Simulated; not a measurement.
## Al₃Cu: clamped-ion elastic tensor

Computed with DFT PBE, scalar-relativistic, plane waves, PAW. Cutoff 420 eV, 16×16×6 k-points (Γ-centred), Fermi-Dirac smearing of 0.15 eV. No spin polarisation.

The cell, relaxed at this level:
```
CELL_PARAMETERS angstrom
2.80960 0.00000 0.00000
0.00000 2.80960 0.00000
0.00000 0.00000 7.64462
ATOMIC_POSITIONS crystal
Al 0.00000 0.00000 0.50000
Al 0.50000 0.50000 0.22347
Al 0.50000 0.50000 0.77653
Cu 0.00000 0.00000 0.00000
```

In a metal, frequencies and elastic constants depend on the k mesh and the smearing, soft modes and shear constants most.

Problem. Give the clamped-ion elastic constants (GPa, Voigt order xx yy zz yz xz xy, on the axes of the cell above).

Solution.
```
134.9  93.4  58.4   0.0   0.0   0.0
 93.4 134.9  58.4   0.0   0.0   0.0
 58.3  58.3 167.3   0.0   0.0   0.0
  0.0   0.0   0.0  47.5   0.0   0.0
  0.0   0.0   0.0   0.0  47.5   0.0
  0.0   0.0   0.0   0.0   0.0  35.2
```

Problem. And the moduli of a polycrystal (Hill averages)?

Solution. B = 95 GPa, G = 39 GPa, E = 103 GPa, ν = 0.32.

Whether Al3Cu exists in this form wasn't checked.

Cost: 1 run of about 2.1 core-minutes, on AMD EPYC 7R43 (Zen 3) (shared hosts).